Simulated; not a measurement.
The system is CuPt.

```
Pt Cu
1.0
     1.36230    0.78652    4.24445
    -1.36230    0.78652    4.24445
     0.00000   -1.57305    4.24445
Pt Cu
1 1
Cartesian
  0.0000 0.0000 6.3667
  0.0000 0.0000 0.0000
```

The cell comes from a database or a generator and needn't be the stable form of this composition.

Base run:

```yaml
Program: an electronic-structure code
Functional: r2SCAN
Potentials_or_basis: built-in PAW
Cutoff: 500 eV
Density_cutoff: 2000 eV
k_mesh: 11 × 11 × 11
Occupations: fermi-dirac, width 0.05 eV
Spin: spin-orbit coupling, no magnetisation
```

Its results: band gap on the k mesh none (metal or under the smearing width); pressure -0.8 GPa.

**Question.** After a change of settings the same cell gave: band gap on the k mesh none (metal or under the smearing width); pressure -4.2 GPa. Which change was it?
A. spin from spin-orbit coupling, no magnetisation to no spin polarisation; potential files from those of the base run to others of the same set
B. functional from r2SCAN to PBEsol; cutoff from 500 eV to 420 eV; density cutoff from 2000 eV to 1680 eV
C. k mesh from 11 × 11 × 11 to 7 × 7 × 7; spin from spin-orbit coupling, no magnetisation to no spin polarisation; potential files from those of the base run to others of the same set

**Answer.** B.

Caveats: the PAW data sets come from PBE, with cores solved anew for the run's functional, which leaves a small shift of forces and pressure.

Not every run made on this cell is shown here.

Wall-clock times with 2 atoms in the input: PBEsol band structure, 4.3 s; r2SCAN band structure (2 runs), 5 to 9.1 s each; PBEsol band structure with spin-orbit coupling, 39 s; r2SCAN band structure with spin-orbit coupling, 68 s. They ran on 2 threads of various AMD EPYC, Arm Neoverse and Intel Xeon processors. This isn't a like-for-like benchmark. The hosts were shared with other jobs. The program was a development build.
